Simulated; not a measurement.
# Sr2SO (P1): convergence with ecutrho ratio

Aim: find how far ecutrho ratio must go before the results for Sr2SO settle, at PBE. This setting moves, with any that are tied to it; all else stays.

Everything below comes from runs of the program. Logs are shortened: lines on timing, memory, paths and dates and some standing lists are left out, and cuts for length are marked.

**1. The cell of the first run**

The typed cell holds 4 atoms: a = 4.043 Å, b = 4.043 Å, c = 5.718 Å, α = 90.00°, β = 90.00°, γ = 90.00°.

The cell comes from a database or a generator and needn't be the stable form of this composition.

The cell isn't the ideal one: atoms moved at random, drawn with an rms of 0.05 Å.

**2. With ecutrho ratio 4**

The input, input.yaml:

```yaml
crystal:
  lattice:
    - [4.043237, 0.0, 0.0]
    - [0.0, 4.043237, 0.0]
    - [0.0, 0.0, 5.718]
  atoms:
    - { symbol: Sr, position: [0.50336, 0.497351, 0.502585] }
    - { symbol: Sr, position: [-0.010985, -0.008907, -0.000438] }
    - { symbol: S, position: [0.006865, 0.001376, 0.499343] }
    - { symbol: O, position: [0.495745, 0.494303, -0.000923] }
hamiltonian:
  xc: pbe
  pseudopotentials: { kind: paw, level: accurate }
kpoints:
  mp_grid: { grid: [5, 5, 4] }
scf:
  occupations: { method: methfessel_paxton, width: 0.1 }
output:
  forces: true
  stress: true
  eigenvalues: true
basis:
  ecutrho_ratio: 4
```

Potentials or basis: built-in PAW earlier set.

Command:

```console
> dft run input.yaml --threads 2 --pin off --max-ram 5632MiB --backend cpu --events-out ev --progress --plain --runs-dir out
```

Wall time 19 s (2 threads of Arm Neoverse V1, shared host); peak memory 0.6 GiB.

What came out:

```yaml
Free_energy: -8565.4156 eV
Pressure: -0.2 GPa
Largest_force: 0.129 eV/Å
Band_gap_on_the_k_mesh: 2.22 eV, direct
```

**3. With ecutrho ratio 5**

input.yaml: that of step 2 with these lines changed.

```diff
@@ -22,2 +22,2 @@
 basis:
-  ecutrho_ratio: 4
+  ecutrho_ratio: 5
```

Potentials or basis: built-in PAW earlier set.

Command:

```console
> dft run input.yaml --threads 2 --pin off --max-ram 5632MiB --backend cpu --events-out ev --progress --plain --runs-dir out
```

Wall time 20 s (2 threads of Arm Neoverse V1, shared host); peak memory 0.64 GiB.

What came out:

- Free energy: -8565.4156 eV
- Pressure: -0.2 GPa
- Largest force: 0.129 eV/Å
- Band gap on the k mesh: 2.22 eV, direct

**4. With ecutrho ratio 6**

input.yaml: that of step 3 with these lines changed.

```diff
@@ -22,2 +22,2 @@
 basis:
-  ecutrho_ratio: 5
+  ecutrho_ratio: 6
```

Command:

```console
> dft run input.yaml --threads 2 --pin off --max-ram 5632MiB --backend cpu --events-out ev --progress --plain --runs-dir out
```

Run time: 20 s. Hardware: 2 threads of Arm Neoverse V1, shared host; peak memory 0.69 GiB.

What came out:

| Item | Value |
| --- | --- |
| Free energy | -8565.4156 eV |
| Pressure | -0.2 GPa |
| Largest force | 0.129 eV/Å |
| Band gap on the k mesh | 2.22 eV, direct |

**5. With ecutrho ratio 8**

input.yaml: that of step 4 with these lines changed.

```diff
@@ -22,2 +22,2 @@
 basis:
-  ecutrho_ratio: 6
+  ecutrho_ratio: 8
```

Command:

```console
> dft run input.yaml --threads 2 --pin off --max-ram 5632MiB --backend cpu --events-out ev --progress --plain --runs-dir out
```

Wall time 20 s (2 threads of Arm Neoverse V1, shared host); peak memory 0.8 GiB.

The run converged. Its results:

| Quantity | Value |
| --- | --- |
| Free energy | -8565.4156 eV |
| Pressure | -0.2 GPa |
| Largest force | 0.129 eV/Å |
| Band gap on the k mesh | 2.22 eV, direct |

**6. With ecutrho ratio 10**

input.yaml: that of step 5 with these lines changed.

```diff
@@ -22,2 +22,2 @@
 basis:
-  ecutrho_ratio: 8
+  ecutrho_ratio: 10
```

Potentials or basis: built-in PAW earlier set.

Command:

```console
> dft run input.yaml --threads 2 --pin off --max-ram 5632MiB --backend cpu --events-out ev --progress --plain --runs-dir out
```

It took 21 s on 2 threads of Arm Neoverse V1, shared host; peak memory 0.9 GiB.

Results (log left out):

```yaml
Free_energy: -8565.4156 eV
Pressure: -0.2 GPa
Largest_force: 0.129 eV/Å
Band_gap_on_the_k_mesh: 2.22 eV, direct
```

**7. With ecutrho ratio 12**

input.yaml: that of step 6 with these lines changed.

```diff
@@ -22,2 +22,2 @@
 basis:
-  ecutrho_ratio: 10
+  ecutrho_ratio: 12
```

Potentials or basis: built-in PAW earlier set.

Command:

```console
> dft run input.yaml --threads 2 --pin off --max-ram 5632MiB --backend cpu --events-out ev --progress --plain --runs-dir out
```

Output:

```text
Warning: RAYON_NUM_THREADS=2 ignored (pool sized by the plan → 2); use --threads N
Engine: dft, aarch64-unknown-linux-gnu
Pseudopotentials: kind: paw, level: accurate
Pseudopotential: Sr, paw, valence charge 10, recommended cutoff 400 eV (high), Sr.paw
Pseudopotential: S, paw, valence charge 6, recommended cutoff 580 eV (normal), S.paw#accurate
Pseudopotential: O, paw, valence charge 6, recommended cutoff 900 eV (normal), O.paw#accurate
Functional definition: PBE
  parameter kappa = 0.804
  parameter beta = 0.06672455060314922
  exchange = pbe_x(kappa = kappa, mu = beta*pi^2/3)
  correlation = pbe_c(beta = beta)
Crystal: 4 atoms, lattice volume = 93.477 Å³
Basis set: ecut = 900 eV, 5711 PW (Γ), exchange–correlation on 144×144×200 points (8 copies of the dense FFT grid, shifted against one another)
Bands: 20, of which v1, the nominal top of the filled ones, is band 16 counted from 1 (15 counted from 0)
Symmetry: 1 space group operations
Space group: P1 (ITA 1), of the structure as read, at distance tolerance 4.5e-5 Å
k-points: 51 of 100 (time reversal used)
Non-local potential: Sr, projectors of the file, l = 0: 2, l = 1: 2, l = 2: 2, l = 3: 1
Non-local potential: S, projectors of the file, l = 0: 3, l = 1: 3, l = 2: 2, l = 3: 1, l = 4: 1
Non-local potential: O, projectors of the file, l = 0: 2, l = 1: 2, l = 2: 2, l = 3: 1
PAW form: soft (Blöchl's): semilocal exchange-correlation on the pseudo side does not see the compensation charge
PAW one-centre angular grid: Sr, 194 points (default); XC on 64 Gauss nodes
PAW one-centre angular grid: S, 194 points (default); XC on 64 Gauss nodes
PAW one-centre angular grid: O, 194 points (default); XC on 64 Gauss nodes
Initial density: superposition of atomic densities (chi_scale 0.1, normalization cell, long waves kept (reshape's long-wave potential 0.02 eV rms))
Initial wavefunctions: pseudopotential atomic-orbital guess
Functional: x = pbe(κ = 0.804, μ = 0.2195149727645171), c = pbe(β = 0.06672455060314922)
[... 14 lines left out ...]
Stability not checked: this state was not tested for a lower state beside it, because cold or Methfessel-Paxton smearing, or corrected tetrahedra, fill the levels in a way that the test cannot read (fill_not_monotonic; see scf.lower_state_search)
Free energy (F): -8565.415608 eV
Harris-Foulkes:  -8565.415608 eV  (|F-HF|=4.47e-8)
Internal energy: -8565.415608 eV  (E = F + TS)
E sigma→0 (E₀):  -8565.415608 eV
Fermi energy:    7.576856 eV
Step filling:    the computed levels leave a gap of 2.2191 eV = 22.2 smearing widths at the electron count; against every level under it full and every level over it empty, smearing changes F+E_penalty+E_count by +2.59e-54 meV and its σ→0 estimate by -1.58e-52 meV
--- Per-component energies (eV) ---
  E_band       = -178.360804
  E_kinetic    = 890.607423
  E_local      = -1795.750603  (includes V_loc(G=0)·N_el)
  E_nonlocal   = 458.057317
  E_hartree    = 441.612259
  E_xc         = -619.914621
  E_vxc        = -587.041428  (∫ρ·V_xc dr)
  E_paw        = -6040.516093  (= ΣΔE_a, less E_core_relax)
  E_vpaw       = -27.454428  (= ΣTr[D̂ρ^β], less what the cores' own moments, if any, meet on the grid)
  E_core_relax = -0.000767  (the energy of the cores' relaxation)
  E_aug_tail   = 0.000001  (compensation charges beyond the density's cutoff)
  E_ewald      = -1899.510524
  E_smearing   = 0.000000  (= −TS)
  E_closure    = -0.000000  (closes the sum)
  Σ components = -8565.415608   (vs F -8565.415608, Δ=0.00e0)
--- Forces (eV/Å), atoms counted from 1 ---
  atom   1  Sr    -0.00734779     0.04972062     0.00652869
  atom   2  Sr     0.01002868     0.00208763     0.02963755
  atom   3  S     -0.08813014    -0.09387156     0.00806610
  atom   4  O      0.08544335     0.04206110    -0.04424204
  max |Σ_I F_I| component: 9.70e-6 eV/Å
--- Stress (GPa, compression-positive) ---
       -0.232155       0.022655       0.012355
        0.022655      -0.215231       0.007050
        0.012355       0.007050      -0.155404
  P = ⅓ Tr σ = -0.2009 GPa (-2.009 kbar)
--- Band table (eV; the first three rows and the last of 51) ---
  k-point 0: bands = ["-27.0147", "-26.9347", "-9.3186", "-9.0614", "-9.0602", "-8.8786", "-8.8770", "-8.8564", "-8.1502", "-4.9772", "5.0271", "5.7512", "5.7526", "6.4205", "6.4651", "6.4659", "8.6850", "9.3729", "11.0831", "11.0892"]
  k-point 1: bands = ["-27.0109", "-26.9383", "-9.3390", "-9.0498", "-9.0441", "-9.0376", "-8.8938", "-8.8932", "-7.9690", "-4.7993", "4.5242", "5.7084", "5.7102", "5.9013", "6.4117", "6.4129", "8.8336", "10.0220", "10.9965", "11.6289"]
  k-point 2: bands = ["-27.0067", "-26.9422", "-9.3291", "-9.2141", "-9.0230", "-9.0221", "-8.9155", "-8.9146", "-7.8283", "-4.6166", "4.0410", "5.5539", "5.6647", "5.6674", "6.3647", "6.3660", "9.0363", "10.5596", "10.6969", "11.6349"]
  k-point 50: bands = ["-26.9939", "-26.9251", "-9.5032", "-9.4387", "-9.1270", "-9.0603", "-8.9526", "-8.8824", "-7.6870", "-4.2567", "3.9685", "4.5306", "4.8481", "5.6859", "5.9181", "6.0244", "10.3191", "11.0533", "12.0797", "12.3447"]
```

Wall time 21 s (2 threads of Arm Neoverse V1, shared host); peak memory 1 GiB.

What came out:

* Free energy: -8565.4156 eV
* Pressure: -0.2 GPa
* Largest force: 0.129 eV/Å
* Band gap on the k mesh: 2.22 eV, direct

**8. Summary**

| ecutrho ratio | energy less the tightest run, at zero smearing (meV/atom) | SCF cycles | CPU time (s) | peak memory (GiB) |
| --- | --- | --- | --- | --- |
| 4 | 0.00 | 9 | 36 | 0.6 |
| 5 | 0.00 | 9 | 38 | 0.64 |
| 6 | 0.00 | 9 | 38 | 0.69 |
| 8 | 0.00 | 9 | 39 | 0.8 |
| 10 | 0.00 | 9 | 39 | 0.9 |
| 12 | 0.00 | 9 | 41 | 1 |

Against the tightest run, the energy stays within 1 meV/atom from 4 on. The tightest run that finished is the yardstick and may itself not be fully converged.

Caveats: odd divisions of the mesh miss points on the zone boundary, where band edges often lie, so the gap on the mesh can be too wide.
